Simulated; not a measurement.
**NbC: how the settings move a single-point run**

How sensitive is a single-point run of NbC to its settings? A reference run comes first, then one run with altered input.

Method: reference: DFT, r2SCAN, all-electron LAPW, scalar-relativistic.

**1. Starting point**

The structure is cubic, space group Fm-3m (No. 225). Conventional cell: a = 4.400 Å, b = 4.400 Å, c = 4.400 Å, α = 90.00°, β = 90.00°, γ = 90.00°. Nb (site symmetry m-3m) is surrounded by 6 C at 2.20 Å. C (site symmetry m-3m) is surrounded by 6 Nb at 2.20 Å.

Coordinates:

```
CELL_PARAMETERS angstrom
0.00000 2.20000 2.20000
2.20000 0.00000 2.20000
2.20000 2.20000 0.00000
ATOMIC_POSITIONS crystal
Nb 0.00000 0.00000 0.00000
C 0.50000 0.50000 0.50000
```

**2. The reference run**

input.yaml reads:

```yaml
crystal:
  lattice:
    - [0.0, 2.2, 2.2]
    - [2.2, 0.0, 2.2]
    - [2.2, 2.2, 0.0]
  atoms:
    - { symbol: Nb, position: [0.0, 0.0, 0.0] }
    - { symbol: C, position: [0.5, 0.5, 0.5] }
kpoints:
  mp_grid: { grid: [14, 14, 14] }
  band_path:
    path:
      - [0.0, 0.0, 0.0]
      - [0.5, 0.0, 0.5]
      - [0.625, 0.25, 0.625]
      - [0.375, 0.375, 0.75]
      - [0.0, 0.0, 0.0]
      - [0.5, 0.5, 0.5]
      - [0.5, 0.25, 0.75]
      - [0.5, 0.0, 0.5]
    npoints: 5
scf:
  occupations: { method: fermi_dirac, width: 0.05 }
hamiltonian:
  xc: r2scan
  pseudopotentials: { kind: all_electron, lapw: { basis_error: 0.001 } }
output:
  forces: true
  stress: true
  eigenvalues: true
```

Run with:

```console
> dft run input.yaml --threads 1 --pin off --max-ram 2048MiB --backend cpu --events-out ev --progress --plain --runs-dir out
```

From the output:

```text
[...]
Basis set: ecut = 297.2052895226159 eV, 259 PW (Γ), exchange–correlation at level 3
[...]
k-points: 104 of 2744
[...]
SCF iter   1: F=—  HF=-105003.726914 eV  |F-HF|=—  |Δ(HF+E_count)|=         —  Δρ=1.79e-1  dr2=8.68e0  dr2_τ=2.28e0  ethr=2.35e-2  ⟨swp⟩=2.0  Hψ=15212  notcnv=0
preconditioner: auto → Kerker (q_TF=auto, 2.991 Å⁻¹)  [metal: Δε(μ)=0.041 eV  Ē_g=11.938 eV  σ=0.050 eV  W_gap=0.19  n_scr=14 (ndim 8)  ℏωp=24.1 eV  f_vac=0.000  D(μ)=0.86/eV (n_scr^D=8)]
[...]
SCF iter   2: F=—  HF=-105000.232234 eV  |F-HF|=—  |Δ(HF+E_count)|=    3.49e0  Δρ=3.90e-2  dr2=4.05e-1  dr2_τ=1.36e0  ethr=1.10e-3  ⟨swp⟩=2.0  Hψ=11986  notcnv=0
[...]
SCF iter   9: F=—  HF=-105000.390788 eV  |F-HF|=—  |Δ(HF+E_count)|=   3.66e-7  Δρ=2.91e-5  dr2=2.02e-7  dr2_τ=7.10e-8  ethr=2.28e-9  ⟨swp⟩=3.0  Hψ=7987  notcnv=0
SCF iter  10: F=-105000.390788 eV  HF=-105000.390788 eV  |F-HF|=1.21e-8  |Δ(HF+E_count)|=   1.09e-7  Δρ=5.89e-6  dr2=5.10e-9  dr2_τ=1.35e-10  ethr=5.47e-10  ⟨swp⟩=3.0  Hψ=8132  notcnv=0
[...]
SCF converged after 10 iterations
Free energy (F): -105000.390788 eV
[...]
E sigma→0 (E₀):  -105000.388034 eV
[...]
Fermi energy:    21.905584 eV
[...]
  P = ⅓ Tr σ = 19.2690 GPa (192.690 kbar)
[...]
```

Run time: 29 s. Hardware: 1 thread of Arm Neoverse V1, shared host; peak memory 0.45 GiB.

**3. Changed: xc_grid 4**

Changes to input.yaml since step 2:

```diff
@@ -30 +30,3 @@
   eigenvalues: true
+basis:
+  xc_grid: 4
```

Run with:

```console
> dft run input.yaml --threads 1 --pin off --max-ram 2048MiB --backend cpu --events-out ev --progress --plain --runs-dir out
```

Standard output, cut to the lines that bear on the results:

```text
LAPW: plane waves up to 8.832 Å⁻¹, error target 1.0e-3 eV per atom; small_component_spin mean_spin; C in spheres of 0.966 Å, 6 of its electrons in bands, Dirac shells []; Nb in spheres of 1.234 Å, 31 of its electrons in bands, Dirac shells []
[...]
Pseudopotentials: kind: all_electron
Pseudopotential: Nb, LAPW, valence charge 31, Koelling and Harmon's equation, gaussian nucleus
Pseudopotential: C, LAPW, valence charge 6, Koelling and Harmon's equation, gaussian nucleus
Functional definition: r2SCAN
[...]
Crystal: 2 atoms, lattice volume = 21.296 Å³
Basis set: ecut = 297.2052895226159 eV, 259 PW (Γ), exchange–correlation at level 4
Bands: 23, of which v1, the nominal top of the filled ones, is band 19 counted from 1 (18 counted from 0)
Symmetry: 48 space group operations
Space group: Fm-3m (ITA 225), of the structure as read, at distance tolerance 2.8e-5 Å
k-points: 104 of 2744
[...]
SCF iter   1: F=—  HF=-105003.726914 eV  |F-HF|=—  |Δ(HF+E_count)|=         —  Δρ=1.79e-1  dr2=8.68e0  dr2_τ=2.28e0  ethr=2.35e-2  ⟨swp⟩=2.0  Hψ=15212  notcnv=0
[...]
the basis was enlarged: its passes take 2.5 MiB over the memory plan, 1 of 1 planned eigensolver slots
[...]
SCF iter  10: F=-105000.390788 eV  HF=-105000.390788 eV  |F-HF|=1.22e-8  |Δ(HF+E_count)|=   1.09e-7  Δρ=5.89e-6  dr2=5.10e-9  dr2_τ=1.35e-10  ethr=5.47e-10  ⟨swp⟩=3.0  Hψ=8132  notcnv=0
[...]
NSCF: frozen V_eff on 36 k-points
SCF converged after 10 iterations
Free energy (F): -105000.390788 eV
[...]
E sigma→0 (E₀):  -105000.388034 eV
Entropy (-TS):   -0.005508 eV (-2.754 meV/atom)
Fermi energy:    21.905584 eV
[...]
--- Forces (eV/Å), atoms counted from 1 ---
  atom   1  Nb    -0.00000000     0.00000000    -0.00000000
  atom   2  C      0.00000000    -0.00000000    -0.00000000
[...]
--- Stress (GPa, compression-positive) ---
       19.269037      -0.000000       0.000000
       -0.000000      19.269037      -0.000000
        0.000000      -0.000000      19.269037
  P = ⅓ Tr σ = 19.2690 GPa (192.690 kbar)
--- Band table (eV; the first three rows and the last of 104) ---
[...]
```

It took 32 s on 1 thread of Arm Neoverse V1, shared host; peak memory 0.45 GiB.

The changed input (numerical grids) leaves the energy the same to the digits printed.

**4. Comparison**

| run | ending | energy change | pressure (GPa) | gap (eV) | force (eV/Å) | cycles | time |
| --- | --- | --- | --- | --- | --- | --- | --- |
| reference | converged | 0 | 19.3 | 0.00 | 0.00 | 10 | 29 s |
| 1: xc_grid 4 | converged | 0.0 meV/atom | 19.3 | 0.00 | 0.00 | 10 | 32 s |

Residual by cycle in the longest SCF loop of each run; runs are numbered as in the table. The quantity is the density residual dr2, in eV.

| cycle | reference | run 1 |
| --- | --- | --- |
| 1 | 8.68 | 8.68 |
| 2 | 0.405 | 0.405 |
| 3 | 0.383 | 0.383 |
| 4 | 0.0366 | 0.0366 |
| 5 | 0.00226 | 0.00226 |
| 6 | 2.1e-4 | 2.1e-4 |
| 7 | 4.6e-6 | 4.6e-6 |
| 8 | 8.4e-7 | 8.4e-7 |
| 9 | 2.0e-7 | 2.0e-7 |
| 10 | 5.1e-9 | 5.1e-9 |

What this shows: The changed input (numerical grids) leaves the energy the same to the digits printed. The structure is not at rest: the sound run finds 19 GPa, so these are no properties of the relaxed crystal. 
